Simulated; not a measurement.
## KB3O5: ¹⁷O NMR of the central transition

Cell: a computed structure from the Materials Project (it need not be an observed phase).

Space group C2/c (No. 15); a = 9.7021, b = 8.8502, c = 9.1909 Å, β = 104.15°.

```
site  Wyckoff  site symmetry       x       y       z
   K       8f              1  0.4218  0.8380  0.0587
  B5       8f              1  0.7920  0.0015  0.2603
  B9       8f              1  0.6737  0.2423  0.3179
 B13       8f              1  0.0763  0.9582  0.4358
 O17       8f              1  0.9186  0.0137  0.3992
 O21       8f              1  0.8341  0.0524  0.1270
 O25       8f              1  0.2524  0.8405  0.2534
 O29       8f              1  0.6759  0.0882  0.2950
 O33       8f              1  0.5870  0.2978  0.4054
```

One atom of each set is listed; the run and its k-mesh use a cell of 36 atoms with edges of 6.57, 6.57, 9.19 Å.

All values are calculated (DFT, r2SCAN, plane waves and PAW, scalar-relativistic, 500 eV cutoff, Γ-centred 4×4×3 k-points, Fermi–Dirac smearing 0.02 eV), not measured.

¹⁷O has I = 5/2 and Q = -25.58 mb (Pyykkö 2018); at 21.1 T its Larmor frequency is ν₀ = 121.8 MHz. Only the quadrupole interaction is simulated: positions count from each site's isotropic chemical shift, and J coupling is left out, as are shift anisotropy and dipolar coupling, which fast spinning averages.

Problem. Give C_Q, η, the quadrupolar product P_Q = |C_Q|(1 + η²/3)^½, the second-order isotropic shift and the breadth of the pattern (fast magic-angle spinning) for each O site.

Solution. 

```
site                                              first shell  C_Q (MHz)     η  P_Q (MHz)  δ_QIS (ppm)  breadth (kHz)
 O17                   3 B at 1.52–1.56 Å; also 1 K at 3.24 Å       7.28  0.25       7.35        -21.9           6.07
 O21  2 B at 1.42–1.46 Å, angle 119°; also 2 K at 2.79–2.82 Å      -5.90  0.67       6.33        -16.2           4.55
 O25  2 B at 1.38–1.48 Å, angle 117°; also 3 K at 2.71–3.35 Å      -5.08  0.51       5.29        -11.3           3.20
 O29  2 B at 1.38–1.46 Å, angle 126°; also 2 K at 2.87–3.22 Å      -5.79  0.44       5.97        -14.4           4.07
 O33       2 B at 1.39–1.46 Å, angle 123°; also 1 K at 2.67 Å      -5.51  0.04       5.51        -12.3           3.25
```

δ_QIS = −(ν_Q²/30ν₀²)[I(I+1) − 3/4](1 + η²/3) × 10⁶ ppm with ν_Q = 3|C_Q|/[2I(2I−1)]; it falls as 1/B₀² in ppm, and the breadth as 1/B₀ in kHz.

At O21, O25, O29 and O33 V_zz runs parallel to the line that joins its two neighbours (within 3°) in each case. At O17 V_zz stands upright on the plane through its three neighbours (within 2°).

At this cell the principal stresses reach 5 GPa in size with r2SCAN, which can matter for small gradients. The largest force is 0.4 eV/Å, so the atoms aren't at the calculated equilibrium and relaxing them would move these values.

Timing: the run behind this (36 atoms in its input) took 3.3 min of wall time on one thread of Arm Neoverse V2. Command: `dft run input.yaml --threads 1 --pin off --max-ram 2560MiB --backend cpu --events-out ev --progress --plain --runs-dir out`. The host was shared, and the program was a development build.
